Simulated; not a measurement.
**Bands of Cu3Pd**

```yaml
crystal:
  lattice:
    - [3.72200, 0.00000, 0.00000]
    - [0.00000, 3.72200, 0.00000]
    - [0.00000, 0.00000, 3.72200]
  atoms:
    - { symbol: Cu, position: [0.00000, 0.50000, 0.50000] }
    - { symbol: Cu, position: [0.50000, 0.00000, 0.50000] }
    - { symbol: Cu, position: [0.50000, 0.50000, 0.00000] }
    - { symbol: Pd, position: [0.00000, 0.00000, 0.00000] }
```

Atoms are numbered in the order listed.

Conventional cell: a = 3.722 Å, b = 3.722 Å, c = 3.722 Å, α = 90.00°, β = 90.00°, γ = 90.00°. Around Cu (atom 1) lie 8 Cu at 2.63 Å and 4 Pd at 2.63 Å. Pd (atom 4) is surrounded by 12 Cu at 2.63 Å.

The cell is COD entry 1524619, as deposited and not checked against the literature; nothing was relaxed. It differs from other determinations.

Spin polarisation is left out, and whether a magnetic state lies lower isn't shown here.

Computed with an electronic-structure code, DFT, PBE, all-electron LAPW, scalar-relativistic.

Settings: a Γ-centred 9×9×9 k mesh, Fermi–Dirac smearing of 0.05 eV, basis error target 0.5 meV/atom, no spin polarisation.

Points in fractions of the reciprocal vectors of this cell: Γ (0, 0, 0), X (0, 0.5, 0), M (0.5, 0.5, 0), R (0.5, 0.5, 0.5). The path joins them by straight lines in the order Γ–X–M–Γ–R–X–R–M; legs that retrace an earlier one aren't tabulated. Energies are in eV from the Fermi level.

Q: Metal or insulator at this level of theory?

A: No gap opens: metallic or semimetallic.

Q: Tabulate bands 40 to 45, counted from the lowest band of the run, along the path.

A: 
| k (1/Å) | point | band 40 | band 41 | band 42 | band 43 | band 44 | band 45 |
| --- | --- | --- | --- | --- | --- | --- | --- |
| 0.00 | Γ | -0.43 | -0.43 | -0.43 | 2.07 | 2.07 | 2.07 |
| 0.21 |  | -0.72 | -0.72 | -0.43 | 1.16 | 2.62 | 2.62 |
| 0.42 |  | -1.13 | -1.02 | -0.44 | -0.37 | 3.82 | 3.82 |
| 0.63 |  | -1.25 | -1.16 | -1.13 | -0.45 | 5.29 | 5.29 |
| 0.84 | X | -1.48 | -1.18 | -1.16 | -0.45 | 6.86 | 6.86 |
| 1.06 |  | -1.36 | -1.21 | -1.13 | -0.60 | 5.21 | 5.45 |
| 1.27 |  | -1.34 | -0.97 | -0.89 | -0.82 | 3.31 | 3.45 |
| 1.48 |  | -1.49 | -1.35 | -0.36 | -0.35 | 1.84 | 1.85 |
| 1.69 | M | -1.56 | -1.56 | 0.01 | 0.01 | 1.05 | 1.16 |
| 1.99 |  | -1.39 | -1.29 | -0.86 | 0.23 | 1.19 | 3.10 |
| 2.28 |  | -1.22 | -1.09 | -0.90 | 0.82 | 1.43 | 5.12 |
| 2.58 |  | -0.95 | -0.77 | -0.56 | 1.60 | 1.80 | 3.08 |
| 2.88 | Γ | -0.43 | -0.43 | -0.43 | 2.07 | 2.07 | 2.07 |
| 3.25 |  | -1.08 | -0.72 | -0.72 | 2.06 | 2.06 | 2.23 |
| 3.61 |  | -1.25 | -0.85 | -0.85 | 1.82 | 1.82 | 2.02 |
| 3.98 |  | -1.20 | -0.88 | -0.88 | 0.93 | 1.02 | 1.02 |
| 4.34 | R | -0.76 | -0.75 | -0.75 | -0.11 | -0.11 | -0.11 |
| 4.64 |  | -0.93 | -0.89 | -0.48 | -0.37 | 0.85 | 1.25 |
| 4.94 |  | -1.07 | -0.99 | -0.90 | -0.74 | 2.77 | 3.24 |
| 5.24 |  | -1.30 | -1.21 | -1.16 | -0.70 | 5.02 | 5.41 |
| 5.54 | X | -1.48 | -1.18 | -1.16 | -0.45 | 6.86 | 6.86 |
| 6.73 | R | -0.76 | -0.75 | -0.75 | -0.11 | -0.11 | -0.11 |
| 6.94 |  | -0.98 | -0.84 | -0.05 | -0.05 | 0.05 | 0.42 |
| 7.15 |  | -1.18 | -1.10 | 0.00 | 0.00 | 0.71 | 0.84 |
| 7.36 |  | -1.41 | -1.41 | 0.01 | 0.01 | 1.01 | 1.06 |
| 7.58 | M | -1.56 | -1.56 | 0.01 | 0.01 | 1.05 | 1.16 |

Cost: the run behind this (4 atoms in its input) took 59 s (wall time) on one thread (processor not recorded). The program was a development build.
